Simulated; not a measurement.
## Mg3Co under changes of volume

One of the cells (17.629 Å³/atom); the others are scaled copies at fixed shape and fractional positions:

```
CELL_PARAMETERS angstrom
3.04549 0.00000 0.00000
0.00000 4.60241 0.00000
0.00000 0.00000 5.03092
ATOMIC_POSITIONS crystal
Co 0.50000 0.00000 0.16225
Mg 0.50000 0.50000 0.85243
Mg 0.00000 0.50000 0.31536
Mg 0.00000 0.00000 0.66996
```

The cell comes from a database or a generator and needn't be the stable form of this composition.

* Program: an electronic-structure code
* Functional: PBE
* Potentials or basis: built-in PAW
* Cutoff: 420 eV (not typed: the program's choice for these potentials)
* k mesh: 9 × 6 × 5
* Occupations: fermi-dirac, width 0.05 eV
* Spin: collinear spin, ferromagnetic start
* Starting moments: [2.0, 0.0, 0.0, 0.0] μB

```tsv
volume (Å³/atom)	energy over the lowest point (meV/atom)	pressure (GPa)	moment (μB per cell)	largest force (eV/Å)
16.571	20.71	5.1	1.03	0.201
16.924	11.16	3.6	1.07	0.178
17.277	4.72	2.3	1.11	0.156
17.629	?	?	?	?
17.982	0.00	0.0	1.18	0.119
18.334	1.22	-1.0	1.21	0.102
18.687	4.52	-1.9	1.24	0.086
```

Question: What does the run at 17.629 Å³/atom give?

Answer: Energy over the lowest point 1.09 meV/atom; pressure 1.1 GPa; moment 1.15 μB per cell; largest force 0.137 eV/Å.

Worked out: A Birch-Murnaghan fit of order 3 (a polynomial in V^(-2/3)) to the other rows has its minimum at 17.97 Å³/atom with B0 = V·E''(V) = 54 GPa and B' = 4.0 at fixed shape and positions, which overstates the stiffness. It gives 1.09 meV/atom at 17.629 Å³/atom, against the run's 1.09, and -dE/dV = 1.1 GPa, against 1.1. A straight line through the other rows of the moment, of slope 0.0993 μB per Å³/atom, gives 1.14 μB, against the run's 1.15.

Energies are extrapolated to zero smearing.

Timing: 7 timed runs behind this (PBE single point; inputs of 4 atoms) needed 32 to 48 s of wall time each (median 34 s), on 2 threads of Arm Neoverse N1. Launch command: `dft run input.yaml --threads 2 --pin off --max-ram 5120MiB --backend cpu --events-out ev --progress --plain --runs-dir out`. The hosts were shared, and the program was a development build.
